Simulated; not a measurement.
# BiPt (P6_3/mmc): settings compared, part 2 of 2

The steps go on from the part before.

**3. Band structure, LDA**

Contents of input.yaml:

```yaml
crystal:
  lattice:
    - [4.315, 0.0, 0.0]
    - [-2.1575, 3.7368996173, 0.0]
    - [0.0, 0.0, 5.49]
  atoms:
    - { symbol: Bi, position: [0.6666666667, 0.3333333333, 0.75] }
    - { symbol: Bi, position: [0.3333333333, 0.6666666667, 0.25] }
    - { symbol: Pt, position: [0.0, 0.0, 0.5] }
    - { symbol: Pt, position: [0.0, 0.0, 0.0] }
kpoints:
  mp_grid: { grid: [7, 7, 5] }
  band_path:
    path:
      - [0.0, 0.0, 0.0]
      - [0.5, 0.0, 0.0]
      - [0.3333333333, 0.3333333333, 0.0]
      - [0.0, 0.0, 0.0]
      - [0.0, 0.0, 0.5]
      - [0.5, 0.0, 0.5]
      - [0.3333333333, 0.3333333333, 0.5]
      - [0.0, 0.0, 0.5]
    npoints: 8
scf:
  occupations: { method: fermi_dirac, width: 0.05 }
hamiltonian:
  xc: lda
  pseudopotentials: { kind: all_electron, lapw: { basis_error: 0.002 } }
output:
  forces: true
  stress: true
  eigenvalues: true
```

Potentials or basis: all-electron LAPW, scalar-relativistic.

Run with:

```
> dft run input.yaml --threads 2 --pin off --max-ram 8192MiB --backend cpu --events-out ev --progress --plain --runs-dir out
```

Log:

```text
Warning: RAYON_NUM_THREADS=2 ignored (pool sized by the plan → 2); use --threads N
LAPW: plane waves up to 8.208 Å⁻¹, error target 2.0e-3 eV per atom; small_component_spin mean_spin; Pt in spheres of 1.372 Å, 42 of its electrons in bands, Dirac shells []; Bi in spheres of 1.381 Å, 37 of its electrons in bands, Dirac shells [] (how accurate: hamiltonian.pseudopotentials.lapw.basis_error, Limitations)
[... 62 lines left out ...]
  k-point 2: bands = ["-282.0077", "-282.0077", "-282.0077", "-282.0077", "-282.0059", "-282.0059", "-281.9690", "-281.9690", "-281.9690", "-281.9690", "-132.6002", "-132.6002", "-127.8349", "-127.8349", "-127.8349", "-127.8349", "-127.8339", "-127.8339", "-127.8339", "-127.8339", "-127.8338", "-127.8338", "-127.8338", "-127.8338", "-127.8338", "-127.8338", "-77.6609", "-77.6569", "-70.7241", "-70.7239", "-70.7199", "-70.7199", "-70.7199", "-70.7199", "-46.2407", "-46.2402", "-46.2135", "-46.2135", "-46.2132", "-46.2132", "-46.2112", "-46.2112", "-46.1909", "-46.1907", "-46.1907", "-46.1906", "-46.1906", "-46.1905", "-31.9223", "-31.8345", "-31.7995", "-31.7995", "-31.7910", "-31.7910", "-2.1767", "-2.1767", "-2.1646", "-2.1646", "-2.1292", "-2.1267", "-2.1267", "-2.1214", "-2.1128", "-2.1128", "8.0329", "8.8906", "16.0223", "16.0223", "16.4258", "16.4756", "16.7498", "16.7498", "17.3489", "17.3489", "17.9307", "17.9307", "19.1902", "19.5701", "22.7280", "22.7280", "23.6251", "23.6251", "25.2982", "25.3848", "26.2272", "26.8707", "26.8707", "27.3875", "27.3875", "27.3894", "32.3852", "33.1562", "33.1562", "34.3441", "34.3441"]
  k-point 23: bands = ["-282.0077", "-282.0077", "-282.0077", "-282.0077", "-282.0059", "-282.0059", "-281.9690", "-281.9690", "-281.9690", "-281.9690", "-132.6002", "-132.6002", "-127.8349", "-127.8349", "-127.8349", "-127.8349", "-127.8339", "-127.8339", "-127.8339", "-127.8339", "-127.8338", "-127.8338", "-127.8338", "-127.8338", "-127.8338", "-127.8338", "-77.6609", "-77.6569", "-70.7240", "-70.7240", "-70.7200", "-70.7199", "-70.7199", "-70.7199", "-46.2407", "-46.2402", "-46.2135", "-46.2135", "-46.2132", "-46.2132", "-46.2112", "-46.2112", "-46.1909", "-46.1907", "-46.1907", "-46.1906", "-46.1906", "-46.1905", "-31.9221", "-31.8343", "-31.8004", "-31.8001", "-31.7919", "-31.7916", "-2.1716", "-2.1639", "-2.1623", "-2.1449", "-2.1406", "-2.1348", "-2.1291", "-2.1235", "-2.0978", "-2.0970", "9.3029", "9.4096", "14.6868", "15.2868", "15.5633", "16.1316", "16.6829", "17.0168", "17.1885", "17.7442", "17.7828", "17.9653", "18.5683", "18.6820", "19.2881", "19.6285", "23.9082", "25.0556", "26.0803", "26.1646", "27.1940", "28.0655", "29.0832", "29.6924", "30.1429", "31.0718", "31.9281", "32.3281", "34.7235", "35.3093", "35.5979"]
```

Wall time 84 s (2 threads of Intel Xeon at 2.50GHz (Skylake/Cascade Lake), shared host); peak memory 0.61 GiB.

What came out:

```yaml
Free_energy: -2172151.0503 eV
Pressure: -0.2 GPa
Band_gap_along_the_path: none (metal or under the smearing width)
```

Levels at the corners of the path, in eV from the Fermi level:
| point | band 74 | band 75 | band 76 | band 77 | band 78 | band 79 | band 80 | band 81 | band 82 | band 83 |
| --- | --- | --- | --- | --- | --- | --- | --- | --- | --- | --- |
| Γ | -2.98 | -1.70 | -1.70 | 0.24 | 0.24 | 1.08 | 1.87 | 2.28 | 2.82 | 3.52 |
| M | -2.69 | -2.67 | -2.66 | -2.35 | -1.81 | -1.67 | -1.39 | 2.21 | 4.23 | 4.27 |
| K | -2.95 | -2.36 | -1.75 | -1.75 | -1.63 | -0.21 | -0.21 | 0.35 | 0.35 | 3.31 |
| Γ | -2.98 | -1.70 | -1.70 | 0.24 | 0.24 | 1.08 | 1.87 | 2.28 | 2.82 | 3.52 |
| A | -3.15 | -3.15 | -3.15 | -1.72 | -1.72 | 2.45 | 2.45 | 2.45 | 2.45 | 4.82 |
| L | -3.03 | -2.87 | -2.87 | -2.73 | -2.73 | 0.64 | 0.64 | 1.24 | 1.24 | 4.45 |
| H | -3.29 | -3.04 | -3.04 | -2.10 | -2.10 | -1.53 | -1.53 | 4.57 | 4.57 | 5.69 |
| A | -3.15 | -3.15 | -3.15 | -1.72 | -1.72 | 2.45 | 2.45 | 2.45 | 2.45 | 4.82 |

Caveat: spin-orbit coupling is left out, which moves the levels of the heavy elements.

**4. Band structure, r2SCAN**

input.yaml, as its differences from that of step 3:

```diff
@@ -26,3 +26,3 @@
 hamiltonian:
-  xc: lda
+  xc: r2scan
   pseudopotentials: { kind: all_electron, lapw: { basis_error: 0.002 } }
```

Potentials or basis: all-electron LAPW, scalar-relativistic.

Run with:

```
> dft run input.yaml --threads 2 --pin off --max-ram 8192MiB --backend cpu --events-out ev --progress --plain --runs-dir out
```

Log:

```text
Warning: RAYON_NUM_THREADS=2 ignored (pool sized by the plan → 2); use --threads N
LAPW: plane waves up to 8.211 Å⁻¹, error target 2.0e-3 eV per atom; small_component_spin mean_spin; Pt in spheres of 1.372 Å, 42 of its electrons in bands, Dirac shells []; Bi in spheres of 1.380 Å, 37 of its electrons in bands, Dirac shells [] (how accurate: hamiltonian.pseudopotentials.lapw.basis_error, Limitations)
[... 66 lines left out ...]
  k-point 2: bands = ["-286.6941", "-286.6941", "-286.6941", "-286.6941", "-286.6884", "-286.6884", "-286.6578", "-286.6578", "-286.6578", "-286.6578", "-135.4257", "-135.4257", "-129.2122", "-129.2122", "-129.2122", "-129.2122", "-129.2113", "-129.2113", "-129.2112", "-129.2112", "-129.2112", "-129.2112", "-129.2112", "-129.2112", "-129.2112", "-129.2112", "-79.4169", "-79.4122", "-73.0270", "-73.0269", "-73.0219", "-73.0219", "-73.0218", "-73.0218", "-46.6146", "-46.6140", "-46.5911", "-46.5911", "-46.5907", "-46.5907", "-46.5904", "-46.5904", "-46.5723", "-46.5723", "-46.5721", "-46.5721", "-46.5719", "-46.5714", "-33.1818", "-33.0868", "-33.0603", "-33.0603", "-33.0510", "-33.0510", "-2.8481", "-2.8481", "-2.8351", "-2.8351", "-2.8016", "-2.7954", "-2.7954", "-2.7940", "-2.7811", "-2.7811", "7.8720", "8.7837", "16.0270", "16.0270", "16.4984", "16.5531", "16.7822", "16.7822", "17.3588", "17.3588", "17.9593", "17.9593", "19.4964", "19.9428", "23.0687", "23.0687", "24.0248", "24.0248", "25.8588", "25.9332", "26.9043", "27.4253", "27.4253", "27.9283", "27.9283", "28.0856", "33.3088", "34.0210", "34.0210", "35.2521", "35.2521"]
  k-point 23: bands = ["-286.6941", "-286.6941", "-286.6941", "-286.6941", "-286.6884", "-286.6884", "-286.6578", "-286.6578", "-286.6578", "-286.6578", "-135.4257", "-135.4257", "-129.2122", "-129.2122", "-129.2122", "-129.2122", "-129.2113", "-129.2113", "-129.2112", "-129.2112", "-129.2112", "-129.2112", "-129.2112", "-129.2112", "-129.2112", "-129.2112", "-79.4169", "-79.4122", "-73.0270", "-73.0269", "-73.0219", "-73.0219", "-73.0219", "-73.0218", "-46.6146", "-46.6140", "-46.5911", "-46.5911", "-46.5907", "-46.5907", "-46.5904", "-46.5904", "-46.5723", "-46.5723", "-46.5721", "-46.5721", "-46.5719", "-46.5714", "-33.1815", "-33.0867", "-33.0614", "-33.0611", "-33.0520", "-33.0517", "-2.8434", "-2.8357", "-2.8339", "-2.8145", "-2.8097", "-2.8034", "-2.7979", "-2.7924", "-2.7680", "-2.7673", "9.2304", "9.3421", "14.7039", "15.3249", "15.6004", "16.1735", "16.7217", "17.0791", "17.2537", "17.7669", "17.8205", "18.0519", "18.6823", "18.8321", "19.4121", "19.8010", "24.3682", "25.5512", "26.6919", "26.7877", "27.8410", "28.7365", "29.7683", "30.3783", "30.8889", "31.8036", "32.6945", "33.1332", "35.6873", "36.2810", "36.5830"]
```

Wall time 1.8 min (2 threads of Intel Xeon at 2.50GHz (Skylake/Cascade Lake), shared host); peak memory 0.77 GiB.

Results:

| Quantity | Value |
| --- | --- |
| Free energy | -2173583.8871 eV |
| Pressure | 5.1 GPa |
| Band gap along the path | none (metal or under the smearing width) |

Levels at the corners of the path, in eV from the Fermi level:
```
point  band 74  band 75  band 76  band 77  band 78  band 79  band 80  band 81  band 82  band 83
    Γ    -3.19    -1.88    -1.88     0.22     0.22     1.11     2.18     2.53     2.97     3.70
    M    -2.88    -2.78    -2.78    -2.51    -2.00    -1.85    -1.40     2.32     4.56     4.56
    K    -3.17    -2.51    -1.94    -1.94    -1.70    -0.24    -0.24     0.47     0.47     3.51
    Γ    -3.19    -1.88    -1.88     0.22     0.22     1.11     2.18     2.53     2.97     3.70
    A    -3.39    -3.39    -3.39    -1.64    -1.64     2.56     2.56     2.56     2.56     5.12
    L    -3.21    -3.11    -3.11    -2.93    -2.93     0.66     0.66     1.37     1.37     4.73
    H    -3.46    -3.29    -3.29    -2.22    -2.22    -1.68    -1.68     4.80     4.80     6.08
    A    -3.39    -3.39    -3.39    -1.64    -1.64     2.56     2.56     2.56     2.56     5.12
```

Caveat: spin-orbit coupling is left out, which moves the levels of the heavy elements.

**5. The runs side by side**

| level | pressure (GPa) |
| --- | --- |
| PBEsol | 2.6 |
| LDA | -0.2 |
| r2SCAN | 5.1 |

Alike in all rows: task band structure; potentials or basis all-electron LAPW, scalar-relativistic; no spin polarisation; cell as given; k mesh 7 × 7 × 5; cutoff (eV) 257; smearing fermi-dirac 0.05 eV; basis error allowed 0.002 eV/atom.

The pressure there spans -0.2 GPa (LDA) to 5.1 GPa (r2SCAN); a positive pressure means that this level wants a larger cell, a negative one a smaller.

Caveats: spin-orbit coupling is left out, which moves the levels of the heavy elements.

Compare energies only between runs with the same functional and basis.
